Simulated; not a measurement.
Set up this calculation, as the native input.

```yaml
Task: relaxation of cell and atoms
Functional: RPBE
Dispersion: D3(BJ)
Potentials_or_basis: built-in PAW
Cutoff: "420 eV (not typed: the program's choice for these potentials)"
k_mesh: 9 × 9 × 9
Occupations: fermi-dirac, width 0.05 eV
Spin: no spin polarisation
```

Crystal: Pb.

```
Pb
1.0
     0.00000    2.47502    2.47502
     2.47502    0.00000    2.47502
     2.47502    2.47502    0.00000
Pb
1
Direct
  0.00000 0.00000 0.00000
```

These files were run (other wordings do the same):

input.yaml

```yaml
crystal:
  lattice:
    - [0.0, 2.47502, 2.47502]
    - [2.47502, 0.0, 2.47502]
    - [2.47502, 2.47502, 0.0]
  atoms:
    - { symbol: Pb, position: [0.0, 0.0, 0.0] }
hamiltonian:
  xc: rpbe
  pseudopotentials: { kind: paw }
  dispersion: d3bj
kpoints:
  mp_grid: { grid: [9, 9, 9] }
scf:
  occupations: { method: fermi_dirac, width: 0.05 }
output:
  forces: true
  stress: true
  write_density: true
  write_potential: true
  elf: true
  volumetric_format: npy
relax:
  f_tol: 0.01
  max_steps: 40
  cell: { stress_tol: 0.05 }
```

Potentials or basis: built-in PAW.

Run with:

```console
$ dft run input.yaml --threads 2 --pin off --max-ram 5632MiB --backend cpu --events-out ev --progress --plain --runs-dir out
```

It gave:

```yaml
Relaxed_volume: 22.91 Å³/atom
Relaxed_cell: a = 3.188 Å, b = 3.188 Å, c = 3.188 Å, α = 60.00°, β = 60.00°, γ = 60.00°
Space_group_after_relaxing_to_0.05_Å: Fm-3m (No. 225)
Energy_gained_by_relaxing: 517.9 meV/atom
Ionic_steps: 6
Pressure_after_relaxing: 0.0 GPa
Band_gap_on_the_k_mesh: none (metal or under the smearing width)
```

Caveat: the volume moved by over 15 %; the plane-wave basis is chosen anew once the cell has moved, so the energies of steps on either side of that aren't comparable; the volume moved by -24 % from the deposited cell, more than functionals usually miss; pairwise dispersion overbinds metals, which lowers pressure and volume; the PAW data sets come from PBE, with cores solved anew for the run's functional, which leaves a small shift of forces and pressure.

Wall time 2.8 s on 2 threads of Arm Neoverse V1, on a shared host, peak memory 0.29 GiB.
